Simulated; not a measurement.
**Relaxing dysprosium (hcp)**

All numbers below come from an electronic-structure code, DFT, PBE, plane waves (420 eV) with PAW, scalar-relativistic.

k-point mesh 10×10×6, Fermi-Dirac smearing 0.05 eV, starting moments 5.00, -5.00 μB. Cell and atoms relax.

Starting structure:

```
CELL_PARAMETERS angstrom
3.59030 0.00000 0.00000
-1.79515 3.10929 0.00000
0.00000 0.00000 5.64750
ATOMIC_POSITIONS crystal
Dy 0.33333 0.66667 0.25000
Dy 0.66667 0.33333 0.75000
```

Problem. What cell does the relaxation end in?

Solution. P6_3/mmc (spin ignored) with a = 3.623 Å, c = 5.848 Å (c/a = 1.614); 33.24 Å³ per atom against 31.52 at the start (5.4 %).

Problem. How much energy does the relaxation gain?

Solution. 10.0 meV per atom.

Problem. Which magnetic state does it end in?

Solution. antiferromagnetic, largest moment 4.73 μB in the atomic sphere; moments 4.73, -4.73 μB.

Open f shells have many self-consistent states, so the state found may not be the lowest.

Timing: the PBE relaxation behind this (2 atoms in its input) took 45 s on 4 threads (processor not recorded). The program was a development build.
